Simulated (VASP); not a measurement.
Input of a VASP 6.6.1 run:

File INCAR:

```
SYSTEM = SiC
  ALGO = Normal
  EDIFF = 1E-7
  EDIFFG = -0.01
  ENCUT = 600
  IBRION = 2
  ISIF = 3
  ISMEAR = 0
  LASPH = .True.
  LCHARG = .False.
  LMIXTAU = .True.
  LREAL = .False.
  LWAVE = .False.
  METAGGA = R2SCAN
  NELM = 80
  NSW = 40
  PREC = Accurate
  SIGMA = 0.05
```

File KPOINTS:

```
k-points
0
Gamma
  10 10 10
  0 0 0
```

POSCAR

```
SiC
1.0
    0.0000000000      2.1790000000      2.1790000000
    2.1790000000      0.0000000000      2.1790000000
    2.1790000000      2.1790000000      0.0000000000
Si C
1 1
Direct
    0.0000000000      0.0000000000      0.0000000000
    0.7500000000      0.7500000000      0.7500000000
```

Potentials or basis: VASP PAW PBE potentials, release 64 (Si, C).

The run is started by

```sh
$ cat potpaw_PBE.64/Si/POTCAR potpaw_PBE.64/C/POTCAR > POTCAR
$ mpirun -np 1 vasp_std > vasp.out
```

**Question.** Predict the relaxed cell.

**Answer.** a = 3.079 Å, b = 3.079 Å, c = 3.079 Å, α = 60.00°, β = 60.00°, γ = 60.00°.

**Question.** Predict the space group after relaxing (to 0.05 Å).

**Answer.** F-43m (No. 216).

Final structure:
```
Si C
1.0
     0.00000    2.17703    2.17703
     2.17703    0.00000    2.17703
     2.17703    2.17703    0.00000
Si C
1 1
Direct
  0.00000 0.00000 0.00000
  0.75000 0.75000 0.75000
```

Timing: the r2SCAN cell relaxation behind this (2 atoms in its input) took 82 s (wall time) on one MPI rank of Intel Xeon Platinum 8488C (Sapphire Rapids). The host was shared with other jobs, which can slow a run.
